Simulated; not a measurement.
**TaNi2: a trial structure relaxed**

Aim: relax TaNi2 from this start, structure listed in a database for this formula (I4/mmm, No. 139), and see where it ends.

Computed with an electronic-structure code (DFT PBE, scalar-relativistic, plane waves, PAW, unless a step's input says otherwise).

### 1 Starting point

Symmetry: I4/mmm, No. 139, tetragonal system. Conventional cell: a = 3.147 Å, b = 3.147 Å, c = 7.826 Å, α = 90.00°, β = 90.00°, γ = 90.00°. Ta (site symmetry 4/mmm) has 10 Ni at 2.58 to 2.61 Å as nearest neighbours. Ni (site symmetry 4mm) is surrounded by 5 Ta at 2.58 to 2.61 Å and 5 Ni at 2.58 to 2.61 Å.

Coordinates:

```
Ta Ni
1.0
    -1.57358    1.57358    3.91277
     1.57358   -1.57358    3.91277
     1.57358    1.57358   -3.91277
Ta Ni
1 2
Direct
  0.00000 0.00000 0.00000
  0.33350 0.33350 0.00000
  0.66650 0.66650 0.00000
```

### 2 A first look at the start

input.yaml reads:

```yaml
crystal:
  lattice:
    - [-1.5735845457, 1.5735845457, 3.9127666956]
    - [1.5735845457, -1.5735845457, 3.9127666956]
    - [1.5735845457, 1.5735845457, -3.9127666956]
  atoms:
    - { symbol: Ta, position: [0.0, 0.0, 0.0] }
    - { symbol: Ni, position: [0.33349607, 0.33349607, 0.0], spin: 2.0 }
    - { symbol: Ni, position: [0.66650393, 0.66650393, 0.0], spin: 2.0 }
basis:
  ecutwfc: 420
kpoints:
  mp_grid: { grid: [8, 8, 8] }
hamiltonian:
  xc: pbe
scf:
  occupations: { method: gaussian, width: 0.1 }
  lower_state_search: "off"
output:
  forces: true
  stress: true
  eigenvalues: true
  populations: true
magnetization:
  spin_polarized: true
```

Started as:

```sh
$ dft run input.yaml --threads 1 --pin off --max-ram 2560MiB --backend cpu --events-out ev --progress --plain --runs-dir out
```

The program printed (excerpt; [...] marks lines left out):

```text
[...]
SCF converged after 14 iterations
Magnetization: -0.0000 μB (24.5000 up, 24.5000 down)
Absolute magnetization: 0.0000 μB (∫|ρ↑−ρ↓|, with the PAW one-centre terms)
Spin contamination: 0.0000 ħ² per cell (⟨S²⟩ above its minimum at these occupations)
Per-site moments (μB) at R_I (Å): [(-2.1863825485460412e-6, 1.0637461593969257), (-9.277514278349467e-8, 1.0637461593969257), (-9.277514293571488e-8, 1.0637461593969257)]
Free energy (F): -21612.702989 eV
[...]
E sigma→0 (E₀):  -21612.698496 eV
Entropy (-TS):   -0.008986 eV (-2.995 meV/atom)
Fermi energy:    19.304705 eV
[...]
--- Forces (eV/Å), atoms counted from 1 ---
  atom   1  Ta     0.00000000    -0.00000000     0.00000000
  atom   2  Ni    -0.00000000     0.00000000    -0.03284729
  atom   3  Ni    -0.00000000     0.00000000     0.03284729
[...]
--- Stress (GPa, compression-positive) ---
        5.956537       0.000000       0.000000
        0.000000       5.956537       0.000000
        0.000000       0.000000       6.610412
  P = ⅓ Tr σ = 6.1745 GPa (61.745 kbar)
--- Band table (eV; the first three rows and the last of 118) ---
[...]
--- Löwdin populations: 3 sites ---
  site symbol       q [e]    m [muB]
     0     Ta     12.9783    -0.0000
     1     Ni     17.7384     0.0000
     2     Ni     17.7384     0.0000
  spilling = 0.011119 (of n_electrons = 49.000000)
```

Run time: 14 s. Hardware: 1 thread of an x86-64 CPU, shared host; peak memory 0.5 GiB.

Site by site:

```csv
atom,Löwdin electrons
Ta1,12.98
Ni2,17.74
Ni3,17.74
```

The Löwdin counts miss 0.55 of the 49 electrons, which the atomic orbitals do not span, so they are no charges.

The probe gives pressure 6.2 GPa, largest force 0.03 eV/Å, gap on this mesh none (metal). Stress or forces are large, so a loose relaxation on a coarse mesh comes first.

### 3 Rough relaxation on the coarse mesh

input.yaml reads:

```yaml
crystal:
  lattice:
    - [-1.5735845457, 1.5735845457, 3.9127666956]
    - [1.5735845457, -1.5735845457, 3.9127666956]
    - [1.5735845457, 1.5735845457, -3.9127666956]
  atoms:
    - { symbol: Ta, position: [0.0, 0.0, 0.0] }
    - { symbol: Ni, position: [0.33349607, 0.33349607, 0.0] }
    - { symbol: Ni, position: [0.66650393, 0.66650393, 0.0] }
basis:
  ecutwfc: 420
kpoints:
  mp_grid: { grid: [8, 8, 8] }
hamiltonian:
  xc: pbe
scf:
  occupations: { method: gaussian, width: 0.1 }
  lower_state_search: "off"
output:
  forces: true
  stress: true
  eigenvalues: true
relax:
  adjacent_minimum: "off"
  f_tol: 0.04
  max_steps: 70
  cell: { stress_tol: 0.4 }
```

Started as:

```sh
$ dft run input.yaml --threads 1 --pin off --max-ram 2560MiB --backend cpu --events-out ev --progress --plain --runs-dir out
```

The program printed:

```text
Warning: RAYON_NUM_THREADS=1 ignored (pool sized by the plan → 1); use --threads N
basis.fft_grid_basis auto: the FFT boxes are laid along the combinations [[1, 0, 1], [0, 1, 1], [0, 0, 1]] of the cell's own vectors, 3.147, 3.147 and 4.501 Å long. The dense box has 24×24×32 points. Along the cell's own vectors, as sized, it would have 32×32×32, 1.78 times as many. Of the 16 symmetry operations that the crystal satisfies within crystal.symmetry.tolerance (time reversal apart; of a slab, those that keep its plane) the dense box along the cell's own vectors carries 16, and the one as laid loses 12 of those. basis.fft_grid_basis: typed keeps the cell's own vectors: state it where this run's energies or levels are differenced outside the engine with another run's, or held beside a run that keeps those vectors.
Engine: dft, x86_64-unknown-linux-gnu
Pseudopotentials: kind: paw
Pseudopotential: Ta, paw, valence charge 13, recommended cutoff 420 eV (normal), Ta.paw
Pseudopotential: Ni, paw, valence charge 18, recommended cutoff 420 eV (normal), Ni.paw
Functional definition: PBE
  parameter kappa = 0.804
  parameter beta = 0.06672455060314922
  exchange = pbe_x(kappa = kappa, mu = beta*pi^2/3)
  correlation = pbe_c(beta = beta)
Crystal: 3 atoms, lattice volume = 38.755 Å³
Basis set: ecut = 420 eV, 769 PW (Γ), FFT grids on a1+a3, a2+a3, a3, exchange–correlation on 48×48×64 points (8 copies of the dense FFT grid, shifted against one another)
Bands: 30, of which v1, the nominal top of the filled ones, is band 25 counted from 1 (24 counted from 0)
Symmetry: 16 space group operations
Space group: I4/mmm (ITA 139), of the structure as read, at distance tolerance 3.4e-5 Å
k-points: 59 of 512
Non-local potential: Ta, projectors of the file, l = 0: 3, l = 1: 2, l = 2: 2, l = 3: 1
Non-local potential: Ni, projectors of the file, l = 0: 3, l = 1: 2, l = 2: 3, l = 3: 1
PAW form: soft (Blöchl's): semilocal exchange-correlation on the pseudo side does not see the compensation charge
PAW one-centre angular grid: Ta, 590 points (default); XC on 64 Gauss nodes
PAW one-centre angular grid: Ni, 590 points (default); XC on 64 Gauss nodes
Initial density: superposition of atomic densities (neutral atoms: chi_scale 0, normalization atom), corrected by the library's trained network
Initial wavefunctions: pseudopotential atomic-orbital guess
Functional: x = pbe(κ = 0.804, μ = 0.2195149727645171), c = pbe(β = 0.06672455060314922)
SCF iter   1: F=—  HF=-21612.701177 eV  |F-HF|=—  |Δ(HF+E_count)|=         —  Δρ=3.71e-3  dr2=4.43e-3  ethr=1.77e-3  ⟨swp⟩=5.2  Hψ=5938  notcnv=0
preconditioner: auto → Kerker (q_TF=auto, 2.837 Å⁻¹)  [metal: Δε(μ)=0.049 eV  Ē_g=5.651 eV  σ=0.100 eV  W_gap=0.27  n_scr=14 (ndim 8)  ℏωp=29.8 eV  f_vac=0.000  D(μ)=1.78/eV (n_scr^D=14)]
SCF iter   2: F=—  HF=-21612.703109 eV  |F-HF|=—  |Δ(HF+E_count)|=   1.93e-3  Δρ=2.16e-3  dr2=1.58e-3  ethr=9.04e-6  ⟨swp⟩=2.0  Hψ=3669  notcnv=0
SCF iter   3: F=—  HF=-21612.703012 eV  |F-HF|=—  |Δ(HF+E_count)|=   9.63e-5  Δρ=7.92e-4  dr2=2.15e-4  ethr=3.23e-6  ⟨swp⟩=2.0  Hψ=2147  notcnv=0
SCF iter   4: F=—  HF=-21612.702992 eV  |F-HF|=—  |Δ(HF+E_count)|=   2.07e-5  Δρ=2.43e-4  dr2=1.61e-5  ethr=4.39e-7  ⟨swp⟩=1.1  Hψ=1726  notcnv=0
SCF iter   5: F=—  HF=-21612.702989 eV  |F-HF|=—  |Δ(HF+E_count)|=   2.45e-6  Δρ=2.61e-5  dr2=1.15e-7  ethr=3.29e-8  ⟨swp⟩=2.2  Hψ=2250  notcnv=0
SCF iter   6: F=-21612.702989 eV  HF=-21612.702989 eV  |F-HF|=7.50e-8  |Δ(HF+E_count)|=   1.21e-8  Δρ=1.75e-5  dr2=9.02e-8  ethr=2.04e-10  ⟨swp⟩=7.7  Hψ=7821  notcnv=0
SCF 1 converged in 6 iterations: F = -21612.702989 eV  dr2 = 9.02e-8
relax step   1: F+E_penalty+E_count = -21612.70298899 eV  Δ(F+E_penalty+E_count) = +0.000e0 eV  max|allowed force component| = 3.274e-2 eV/Å  Δτ_max = 0.0000 Å  P = +6.173 GPa  Ω = 38.755 Å³  (6 SCF iters, dr2 threshold 1.00e-7 eV, accepted)
Crystal: 3 atoms, lattice volume = 39.968 Å³
Initial density: handed on by an earlier stage of this run
Initial wavefunctions: those handed on with the density
iter 1 solved again at ethr=4.82e-5 eV; its pass at ethr=3.10e-3 eV (dr2=2.36e-2 eV) is discarded
SCF iter   1: F=—  HF=-21612.723639 eV  |F-HF|=—  |Δ(HF+E_count)|=         —  Δρ=8.15e-3  dr2=2.34e-2  ethr=4.82e-5  ⟨swp⟩=1.0  Hψ=9226  notcnv=0
preconditioner: auto → Kerker (q_TF=auto, 2.823 Å⁻¹)  [metal: Δε(μ)=0.041 eV  Ē_g=5.465 eV  σ=0.100 eV  W_gap=0.23  n_scr=14 (ndim 8)  ℏωp=29.4 eV  f_vac=0.000  D(μ)=1.86/eV (n_scr^D=14)]
SCF iter   2: F=—  HF=-21612.721892 eV  |F-HF|=—  |Δ(HF+E_count)|=   1.75e-3  Δρ=2.69e-3  dr2=3.67e-3  ethr=4.78e-5  ⟨swp⟩=1.0  Hψ=1770  notcnv=0
SCF iter   3: F=—  HF=-21612.721473 eV  |F-HF|=—  |Δ(HF+E_count)|=   4.19e-4  Δρ=7.09e-4  dr2=3.23e-4  ethr=7.48e-6  ⟨swp⟩=1.0  Hψ=1770  notcnv=0
SCF iter   4: F=—  HF=-21612.721454 eV  |F-HF|=—  |Δ(HF+E_count)|=   1.87e-5  Δρ=2.40e-4  dr2=1.96e-5  ethr=6.60e-7  ⟨swp⟩=1.9  Hψ=2055  notcnv=0
SCF iter   5: F=—  HF=-21612.721451 eV  |F-HF|=—  |Δ(HF+E_count)|=   3.56e-6  Δρ=5.44e-5  dr2=1.59e-6  ethr=4.01e-8  ⟨swp⟩=2.0  Hψ=2575  notcnv=0
SCF iter   6: F=-21612.721451 eV  HF=-21612.721451 eV  |F-HF|=7.29e-8  |Δ(HF+E_count)|=   2.06e-7  Δρ=1.37e-5  dr2=6.96e-8  ethr=6.12e-10  ⟨swp⟩=6.0  Hψ=7736  notcnv=0
SCF 2 converged in 6 iterations: F = -21612.721451 eV  dr2 = 6.96e-8
relax step   2: F+E_penalty+E_count = -21612.72145057 eV  Δ(F+E_penalty+E_count) = -1.846e-2 eV  max|allowed force component| = 6.309e-2 eV/Å  Δτ_max = 0.0011 Å  P = -0.908 GPa  Ω = 39.968 Å³  energy of the carried Pulay correction = -4.766e-4 eV  (6 SCF iters, dr2 threshold 3.00e-7 eV, accepted)
Crystal: 3 atoms, lattice volume = 39.808 Å³
iter 1 solved again at ethr=1.86e-6 eV; its pass at ethr=3.10e-3 eV (dr2=9.11e-4 eV) is discarded
SCF iter   1: F=—  HF=-21612.722428 eV  |F-HF|=—  |Δ(HF+E_count)|=         —  Δρ=1.44e-3  dr2=9.00e-4  ethr=1.86e-6  ⟨swp⟩=2.0  Hψ=7770  notcnv=0
preconditioner: auto → Kerker (q_TF=auto, 2.824 Å⁻¹)  [metal: Δε(μ)=0.053 eV  Ē_g=5.462 eV  σ=0.100 eV  W_gap=0.29  n_scr=14 (ndim 8)  ℏωp=29.4 eV  f_vac=0.000  D(μ)=1.82/eV (n_scr^D=14)]
SCF iter   2: F=—  HF=-21612.722355 eV  |F-HF|=—  |Δ(HF+E_count)|=   7.35e-5  Δρ=5.49e-4  dr2=2.03e-4  ethr=1.84e-6  ⟨swp⟩=1.0  Hψ=1770  notcnv=0
SCF iter   3: F=—  HF=-21612.722315 eV  |F-HF|=—  |Δ(HF+E_count)|=   3.94e-5  Δρ=1.64e-4  dr2=1.99e-5  ethr=4.15e-7  ⟨swp⟩=1.1  Hψ=1775  notcnv=0
SCF iter   4: F=—  HF=-21612.722313 eV  |F-HF|=—  |Δ(HF+E_count)|=   2.55e-6  Δρ=6.84e-5  dr2=1.45e-6  ethr=4.05e-8  ⟨swp⟩=2.1  Hψ=2379  notcnv=0
iter 5 did not close the SCF: its close was put off for the readings that it lacked (scf_convergence_deferred on its scf_iter line)
SCF iter   5: F=-21612.722313 eV  HF=-21612.722313 eV  |F-HF|=3.65e-8  |Δ(HF+E_count)|=   2.54e-7  Δρ=1.00e-5  dr2=6.20e-8  ethr=2.95e-9  ⟨swp⟩=2.2  Hψ=2429  notcnv=0
SCF iter   6: F=-21612.722313 eV  HF=-21612.722313 eV  |F-HF|=2.63e-9  |Δ(HF+E_count)|=   8.43e-9  Δρ=2.76e-6  dr2=2.97e-9  ethr=1.27e-10  ⟨swp⟩=2.6  Hψ=6070  notcnv=0
SCF 3 converged in 6 iterations: F = -21612.722313 eV  dr2 = 2.97e-9
relax step   3: F+E_penalty+E_count = -21612.72231256 eV  Δ(F+E_penalty+E_count) = -8.620e-4 eV  max|allowed force component| = 2.944e-2 eV/Å  Δτ_max = 0.0017 Å  P = -0.021 GPa  Ω = 39.808 Å³  energy of the carried Pulay correction = -4.154e-4 eV  (6 SCF iters, dr2 threshold 3.00e-7 eV, accepted)
Initial wavefunctions: pseudopotential atomic-orbital guess (no wavefunctions were taken with the density)
iter 1 solved again at ethr=7.02e-8 eV; its pass at ethr=3.10e-3 eV (dr2=3.44e-5 eV) is discarded
SCF iter   1: F=—  HF=-21612.722444 eV  |F-HF|=—  |Δ(HF+E_count)|=         —  Δρ=5.79e-4  dr2=2.85e-6  ethr=7.02e-8  ⟨swp⟩=3.0  Hψ=11320  notcnv=0
preconditioner: auto → Kerker (q_TF=auto, 2.824 Å⁻¹)  [metal: Δε(μ)=0.051 eV  Ē_g=5.467 eV  σ=0.100 eV  W_gap=0.28  n_scr=14 (ndim 8)  ℏωp=29.4 eV  f_vac=0.000  D(μ)=1.82/eV (n_scr^D=14)]
SCF iter   2: F=—  HF=-21612.722645 eV  |F-HF|=—  |Δ(HF+E_count)|=   2.01e-4  Δρ=2.95e-4  dr2=7.45e-7  ethr=5.81e-9  ⟨swp⟩=1.0  Hψ=1770  notcnv=0
iter 3 did not close the SCF: its close was put off for the readings that it lacked (scf_convergence_deferred on its scf_iter line)
SCF iter   3: F=-21612.722715 eV  HF=-21612.722715 eV  |F-HF|=1.05e-9  |Δ(HF+E_count)|=   7.02e-5  Δρ=2.05e-6  dr2=7.11e-10  ethr=1.52e-9  ⟨swp⟩=1.0  Hψ=1770  notcnv=0
iter 4 did not close the SCF: its close was put off for the readings that it lacked (scf_convergence_deferred on its scf_iter line)
SCF iter   4: F=-21612.722715 eV  HF=-21612.722715 eV  |F-HF|=5.31e-10  |Δ(HF+E_count)|=   1.88e-9  Δρ=1.27e-6  dr2=6.00e-10  ethr=1.45e-12  ⟨swp⟩=2.0  Hψ=3217  notcnv=0
iter 5 did not close the SCF: its close was put off for the readings that it lacked (scf_convergence_deferred on its scf_iter line)
SCF iter   5: F=-21612.722715 eV  HF=-21612.722715 eV  |F-HF|=5.82e-11  |Δ(HF+E_count)|=  3.64e-11  Δρ=5.08e-7  dr2=6.45e-11  ethr=1.22e-12  ⟨swp⟩=2.3  Hψ=2353  notcnv=0
SCF iter   6: F=-21612.722715 eV  HF=-21612.722715 eV  |F-HF|=7.28e-12  |Δ(HF+E_count)|=  2.18e-11  Δρ=2.74e-7  dr2=1.89e-11  ethr=1.00e-12  ⟨swp⟩=2.4  Hψ=5283  notcnv=0
SCF 4 converged in 6 iterations: F = -21612.722715 eV  dr2 = 1.89e-11
relax step   4: F+E_penalty+E_count = -21612.72271524 eV  Δ(F+E_penalty+E_count) = -4.027e-4 eV  max|allowed force component| = 2.946e-2 eV/Å  Δτ_max = 0.0000 Å  P = -0.019 GPa  Ω = 39.808 Å³  stress off target by 1.58e-1 GPa  SCF on the basis re-selected at this cell (its energy is not comparable with the rows above)  (6 SCF iters)
basis re-selected at this cell: Δ(F+E_penalty+E_count) = -4.027e-4 eV, ΔP = +0.002 GPa vs the last step (what re-selecting the basis moved, of the pressure what is left beyond the Pulay correction that the steps carried, after the strain that the cell walked since its last selection, with what the two solves' SCF thresholds leave and, on support functions, any second-order correction that the steps lacked; it is no measure of the basis error at this ecutwfc). This SCF's stress stands 1.58e-1 GPa from its target on what of the cell is left free (relax.cell.stress_tol is 4.00e-1 GPa) and its largest allowed force component is 2.95e-2 eV/Å (relax.f_tol is 4.00e-2 eV/Å): within both
SCF converged after 6 iterations
Free energy (F): -21612.722715 eV
Harris-Foulkes:  -21612.722715 eV  (|F-HF|=7.28e-12)
Internal energy: -21612.713625 eV  (E = F + TS)
E sigma→0 (E₀):  -21612.718170 eV
Entropy (-TS):   -0.009090 eV (-3.030 meV/atom)
Fermi energy:    18.694763 eV
--- Per-component energies (eV) ---
  E_band       = -668.399257
  E_kinetic    = 931.807516
  E_local      = -8078.948675  (includes V_loc(G=0)·N_el)
  E_nonlocal   = 1282.290367
  E_hartree    = 3391.205451
  E_xc         = -388.935244
  E_vxc        = -423.889899  (∫ρ·V_xc dr)
  E_paw        = -11654.956909  (= ΣΔE_a)
  E_vpaw       = -1162.070189  (= ΣTr[D̂ρ^β])
  E_aug_tail   = 0.001144  (compensation charges beyond the density's cutoff)
  E_ewald      = -7095.177275
  E_smearing   = -0.009090  (= −TS)
  E_closure    = 0.000000  (closes the sum)
  Σ components = -21612.722715   (vs F -21612.722715, Δ=0.00e0)
--- Forces (eV/Å), atoms counted from 1 ---
  atom   1  Ta    -0.00000000     0.00000000     0.00000000
  atom   2  Ni    -0.00000000     0.00000000     0.02945778
  atom   3  Ni     0.00000000     0.00000000    -0.02945778
  max |Σ_I F_I| component: 5.20e-17 eV/Å
--- Stress (GPa, compression-positive) ---
       -0.107184       0.000000       0.000000
        0.000000      -0.107184       0.000000
        0.000000       0.000000       0.157749
  P = ⅓ Tr σ = -0.0189 GPa (-0.189 kbar)
--- Band table (eV; the first three rows and the last of 59) ---
  k-point 0: bands = ["-84.5847", "-84.5700", "-49.3871", "-45.0296", "-44.9762", "-44.9762", "-44.9723", "-44.9354", "-44.9354", "-15.8800", "-15.7638", "-15.7638", "9.8038", "15.1576", "15.2047", "15.6296", "15.9651", "16.1378", "16.8851", "16.8851", "16.8924", "16.8924", "17.4443", "17.6835", "19.2179", "19.5666", "19.5666", "22.3410", "22.9456", "27.8780"]
  k-point 1: bands = ["-84.5837", "-84.5708", "-49.3835", "-45.0295", "-44.9840", "-44.9779", "-44.9597", "-44.9413", "-44.9354", "-15.8710", "-15.8079", "-15.8041", "10.3972", "15.3170", "15.3505", "15.5652", "15.8695", "16.1914", "16.6022", "16.6667", "16.8842", "17.0786", "17.4978", "17.5120", "19.3019", "19.3178", "19.7993", "21.8088", "23.8224", "27.8016"]
  k-point 2: bands = ["-84.5814", "-84.5727", "-49.3746", "-45.0274", "-44.9868", "-44.9821", "-44.9580", "-44.9453", "-44.9353", "-15.9075", "-15.9000", "-15.8508", "11.9177", "15.3973", "15.4329", "15.4997", "15.6992", "16.1820", "16.4280", "16.5238", "16.8327", "17.3956", "17.6039", "17.7297", "18.6738", "19.8540", "19.9387", "20.6757", "24.2930", "28.1811"]
  k-point 58: bands = ["-84.5820", "-84.5727", "-49.3889", "-45.0013", "-44.9975", "-44.9793", "-44.9793", "-44.9323", "-44.9323", "-15.8975", "-15.7632", "-15.7632", "12.0539", "13.0068", "14.1512", "14.5855", "16.4651", "16.4651", "16.6046", "16.9013", "16.9013", "17.1372", "17.1556", "17.9378", "18.9334", "21.4321", "21.4321", "21.4375", "22.3710", "25.1961"]
--- Relaxed structure (3 steps of the walk, 3 accepted, 1 SCFs on fresh bases) ---
  F+E_penalty+E_count = -21612.72271524 eV   max|allowed force component| = 2.946e-2 eV/Å   (the final SCF, on the basis selected at the relaxed cell)
  cell:  # Å, volume = 39.8076 Å³
    - [-1.587645243377838, 1.587645243377838, 3.948200328189305]
    - [1.587645243377838, -1.587645243377838, 3.948200328189305]
    - [1.587645243377838, 1.587645243377838, -3.948200328189305]
  atoms:
    - { symbol: Ta, position: [1.8472899218256086e-20, 1.8472899218256272e-20, -3.585681429933592e-35] }
    - { symbol: Ni, position: [0.3335748255551007, 0.3335748255551007, 9.603010746443228e-35] }
    - { symbol: Ni, position: [0.6664251744448992, 0.6664251744448992, 8.008534020795052e-35] }
```

Run time: 18 s. Hardware: 1 thread of an x86-64 CPU, shared host; peak memory 0.49 GiB.

Relaxation path:

| step | E - E(step 1) (eV/cell) | largest force component (eV/Å) | pressure (GPa) | volume (Å³) |
| --- | --- | --- | --- | --- |
| 1 | 0.0000 | 0.0327 | 6.17 | 38.75 |
| 2 | -0.0185 | 0.0631 | -0.91 | 39.97 |
| 3 | -0.0193 | 0.0294 | -0.02 | 39.81 |
| 4 | -0.0197 | 0.0295 | -0.02 | 39.81 |

Step 1 is the start. Step 4 repeats the geometry before it on a plane-wave basis chosen anew for that cell, so its energy need not be comparable with the rows above.

Lengths and angles in the start's conventional setting:

|  | before | after | change |
| --- | --- | --- | --- |
| a (Å) | 3.147 | 3.175 | +0.9 % |
| b (Å) | 3.147 | 3.175 | +0.9 % |
| c (Å) | 7.826 | 7.896 | +0.9 % |
| volume (Å³/atom) | 12.92 | 13.27 | +2.7 % |
| shortest distance (Å) | 2.579 | 2.602 | +0.9 % |
| space group (0.01 Å) | I4/mmm | I4/mmm | same |

The run keeps the 16 symmetry operations of the start, so it could not have lowered the symmetry.

(Part 1 of 2 ends here.)
